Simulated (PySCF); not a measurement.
A calculation with PySCF 2.14.0 of SnS2 (Berndtite-2T) (ASE script, structure typed inline):

Contents of run.py:

```python
import json
import numpy as np
from pyscf.pbc import gto, scf, dft, df
from pyscf.pbc.tools import pyscf_ase
from ase import Atoms

atoms = Atoms(['Sn', 'S', 'S'],
              cell=[[3.639, 0.0, 0.0], [-1.8195, 3.1514664444, 0.0], [0.0, 0.0, 5.868]],
              scaled_positions=[[0.0, 0.0, 0.0], [0.6666666667, 0.3333333333, 0.75], [0.3333333333, 0.6666666667, 0.25]],
              pbc=True)
cell = pyscf_ase.cell_from_ase(atoms)
cell.basis = {'S': 'DZVP-MOLOPT-HYB-GTH-q6', 'Sn': 'DZVP-MOLOPT-HYB-GTH-q4'}
cell.pseudo = {'S': 'GTH-HYB-q6', 'Sn': 'GTH-HYB-q4'}
cell.ke_cutoff = 40  # hartree
cell.exp_to_discard = 0.05
cell.precision = 1e-08
cell.max_memory = 5040  # MB
cell.verbose = 4
cell.build()

res = {}
kpts = cell.make_kpts([2, 2, 1])
mf = dft.KRKS(cell, kpts, xc='pbe')
mf = mf.density_fit()
mf.with_df._cderi = 'cderi.h5'  # three-centre integrals saved by an earlier run on this cell, basis and mesh
mf.grids = dft.gen_grid.UniformGrids(cell)
mf.conv_tol = 1e-07
mf.max_cycle = 60

mf.kernel()
res.update(converged=bool(mf.converged), e_tot=mf.e_tot, nelec=cell.nelectron, nao=cell.nao, mesh=list(map(int, cell.mesh)), a=cell.lattice_vectors().tolist(), coords=cell.atom_coords().tolist(),
           mo_energy=[np.real(x).tolist() for x in mf.mo_energy], mo_occ=[np.real(x).tolist() for x in mf.mo_occ])
res.update(kpts=cell.get_scaled_kpts(kpts).tolist())
res['parts'] = {k: float(np.real(v)) for k, v in mf.scf_summary.items() if np.isscalar(v)}
json.dump(res, open('results.json', 'w'))
if not mf.converged:
    raise SystemExit('SCF not converged')

print('levels (eV)')
for i, kp in enumerate(res['kpts'][:40]):
    print('k %7.4f %7.4f %7.4f  ' % tuple(kp), ' '.join('%.3f' % (x * 27.211386) for x in res['mo_energy'][i][:13]))

# Mulliken populations
dm, s = np.asarray(mf.make_rdm1()), np.asarray(mf.get_ovlp())
sites = cell.aoslice_by_atom()[:, 2:]
tot = np.einsum('kij,kji->i', dm, s).real / len(kpts)
res['mulliken'] = [cell.atom_charge(i) - tot[a0:a1].sum() for i, (a0, a1) in enumerate(sites)]
print('Mulliken charges', np.round(res['mulliken'], 5))
res['meta_lowdin'] = mf.mulliken_meta()[1].tolist()
res['done'] = True
json.dump(res, open('results.json', 'w'))
```

Potentials or basis: DZVP-MOLOPT-HYB/GTH-HYB (UZH) (potentials made for PBE0).

Run with:

```bash
$ OMP_NUM_THREADS=4 python -u run.py > log
```

Write the same calculation in another form: native input, Cartesian positions.

As run:

The input run.py:

```python
import json
import numpy as np
from pyscf.pbc import gto, scf, dft, df

cell = gto.Cell()
cell.basis = {'S': 'DZVP-MOLOPT-HYB-GTH-q6', 'Sn': 'DZVP-MOLOPT-HYB-GTH-q4'}
cell.pseudo = {'S': 'GTH-HYB-q6', 'Sn': 'GTH-HYB-q4'}
cell.fromfile('SnS2.xyz')
cell.ke_cutoff = 55  # hartree
cell.exp_to_discard = 0.02
cell.precision = 1e-08
cell.max_memory = 5040  # MB
cell.verbose = 4
cell.build()

res = {}
kpts = cell.make_kpts([2, 2, 1])
mf = dft.KRKS(cell, kpts, xc='pbe')
mf = mf.density_fit()
mf.with_df._cderi_to_save = 'cderi.h5'
mf.with_df.build(j_only=False)
mf.grids = dft.gen_grid.UniformGrids(cell)
mf.conv_tol = 1e-07
mf.max_cycle = 60

mf.kernel()
res.update(converged=bool(mf.converged), e_tot=mf.e_tot, nelec=cell.nelectron, nao=cell.nao, mesh=list(map(int, cell.mesh)), a=cell.lattice_vectors().tolist(), coords=cell.atom_coords().tolist(),
           mo_energy=[np.real(x).tolist() for x in mf.mo_energy], mo_occ=[np.real(x).tolist() for x in mf.mo_occ])
res.update(kpts=cell.get_scaled_kpts(kpts).tolist())
res['parts'] = {k: float(np.real(v)) for k, v in mf.scf_summary.items() if np.isscalar(v)}
json.dump(res, open('results.json', 'w'))
if not mf.converged:
    raise SystemExit('SCF not converged')

print('levels (eV)')
for i, kp in enumerate(res['kpts'][:40]):
    print('k %7.4f %7.4f %7.4f  ' % tuple(kp), ' '.join('%.3f' % (x * 27.211386) for x in res['mo_energy'][i][:13]))

# Mulliken populations
dm, s = np.asarray(mf.make_rdm1()), np.asarray(mf.get_ovlp())
sites = cell.aoslice_by_atom()[:, 2:]
tot = np.einsum('kij,kji->i', dm, s).real / len(kpts)
res['mulliken'] = [cell.atom_charge(i) - tot[a0:a1].sum() for i, (a0, a1) in enumerate(sites)]
print('Mulliken charges', np.round(res['mulliken'], 5))
res['meta_lowdin'] = mf.mulliken_meta()[1].tolist()

# density on a uniform mesh
grids = dft.gen_grid.UniformGrids(cell)
grids.mesh = [21, 21, 31]
grids.build()
ni = dft.numint.KNumInt()
rho = [ni.get_rho(cell, x, grids, kpts) for x in [dm]]
np.save('rho.npy', np.reshape(rho, (-1, *grids.mesh)))
res['done'] = True
json.dump(res, open('results.json', 'w'))
```

SnS2.xyz

```xyz
3
Lattice="3.6390000000 0.0000000000 0.0000000000 -1.8195000000 3.1514664444 0.0000000000 0.0000000000 0.0000000000 5.8680000000" Properties=species:S:1:pos:R:3 pbc="T T T"
Sn     0.0000000000      0.0000000000      0.0000000000
S      1.8195000002      1.0504888147      4.4010000000
S     -0.0000000002      2.1009776297      1.4670000000
```

Potentials or basis: DZVP-MOLOPT-HYB/GTH-HYB (UZH) (potentials made for PBE0).

Launch:

```console
$ OMP_NUM_THREADS=4 python -u run.py > log
```

Both were run:

|  | ASE script, structure typed inline | native input, Cartesian positions |
| --- | --- | --- |
| Band gap on the k mesh | 1.57 eV, indirect (least direct gap 1.71 eV) | 1.57 eV, indirect (least direct gap 1.71 eV) |
| Meta-löwdin charges | Sn +1.59; S -0.80 e | Sn +1.59; S -0.80 e |

Keys that steer only the numerical path or the files written may differ.

Caveat: the k mesh is coarse (spacing up to 1.07 Å⁻¹), so the values aren't converged; population charges move with the basis; spin-orbit coupling is left out, which moves the levels of the heavy elements; an odd mesh through Γ misses points on the zone boundary, where band edges often lie; the basis of atomic orbitals isn't converged, which shifts pressures, moduli and gaps.

Cost: of two timed runs behind this (inputs of 3 atoms), the shorter took 15 s of wall time and the longer 41 s, on 4 threads of Arm Neoverse V1 or Intel Xeon at 2.5 GHz (Skylake/Cascade Lake). The hosts were shared with other jobs.
